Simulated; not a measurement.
SbAs:

```
CELL_PARAMETERS angstrom
2.03271 1.17359 3.71659
-2.03271 1.17359 3.71659
0.00000 -2.34718 3.71659
ATOMIC_POSITIONS crystal
Sb 0.77090 0.77090 0.77090
As 0.22910 0.22910 0.22910
```

The cell is a database's computed one.

- Program: an electronic-structure code
- Task: relaxation of cell and atoms
- Functional: r2SCAN
- Dispersion: D3(BJ)
- Potentials or basis: built-in PAW
- Cutoff: 500 eV (not typed: the program's choice for these potentials)
- k mesh: 8 × 8 × 8
- Occupations: fermi-dirac, width 0.05 eV
- Spin: no spin polarisation

At the start: volume 26.60 Å³/atom.

Task: Where does the relaxation end?

Result: It ends after 7 steps and the volume is 25.74 Å³/atom (-3.2 %); space group R3m (No. 160, to 0.05 Å).

Step by step:
| step | energy change (eV) | largest force (eV/Å) | volume (Å³) |
| --- | --- | --- | --- |
| 1 | 0.0000 | 0.0650 | 53.20 |
| 2 | -0.0018 | 0.0739 | 50.59 |
| 3 | -0.0066 | 0.0149 | 51.71 |
| 4 | -0.0066 | 0.0062 | 51.70 |
| 5 | -0.0070 | 0.0030 | 51.52 |
| 6 | -0.0070 | 0.0001 | 51.47 |
| 7 | -0.0069 | 0.0001 | 51.47 |

Final structure:
```xyz
2
Lattice="2.0228 1.1679 3.6315 -2.0228 1.1679 3.6315 0.0000 -2.3357 3.6315" Properties=species:S:1:pos:R:3 pbc="T T T"
Sb    0.0000    0.0000    8.3853
As    0.0000    0.0000    2.5093
```

Caveat: the plane-wave basis is chosen anew once the cell has moved, so the energies of steps on either side of that aren't comparable; the PAW data sets come from PBE, with cores solved anew for the run's functional, which leaves a small shift of forces and pressure; the dispersion damping was fitted for another functional or another form of the correction.

The r2SCAN+D3(BJ) cell relaxation behind this (2 atoms in its input) took 40 s on 2 threads of Intel Xeon at 2.6 GHz (Ice Lake), with a peak memory of 0.71 GiB. The command was `dft run input.yaml --threads 2 --pin off --max-ram 5120MiB --backend cpu --events-out ev --progress --plain --runs-dir out`. The host was shared, and the program was a development build.
